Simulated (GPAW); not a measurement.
The system is TiSi.

```xyz
2
Lattice="3.7989 0.0000 0.0000 0.0000 1.8067 2.1395 0.0000 -1.8067 2.1395" Properties=species:S:1:pos:R:3 pbc="T T T"
Ti    0.0000    0.0000    0.1919
Si    1.8995    0.0000    2.3819
```

The cell comes from a database or a generator and needn't be the stable form of this composition.

Base run:

| Property | Result |
| --- | --- |
| Program | GPAW 26.7.0 |
| Functional | PBEsol |
| Potentials or basis | PAW data sets generated in the run's folder for this functional |
| Cutoff | 600 eV |
| Basis | pw |
| k mesh | 7 × 10 × 10 |
| Occupations | fermi-dirac, width 0.05 eV |
| Spin | no spin polarisation |
| Hubbard terms | Ti d U = 6 eV |

Its results: band gap on the k mesh none (metal or under the smearing width); pressure 5.4 GPa; largest force 0.067 eV/Å.

Question: The run is repeated on the same cell with these changes: hubbard terms from Ti d U = 6 eV to Ti d U = 2 eV. What comes out?

Answer: Band gap on the k mesh none (metal or under the smearing width); pressure -1.9 GPa; largest force 0.049 eV/Å.

Caveats: U without spin polarisation on a metal has little footing; the U is typed as a test and isn't derived for this compound.

Not every run made on this cell is shown here.

Of two timed runs behind this (PBEsol+U single point; inputs of 2 atoms), the shorter took 39 s of wall time and the longer 49 s, on one thread of Arm Neoverse V1. The hosts were shared, so the times are rough.
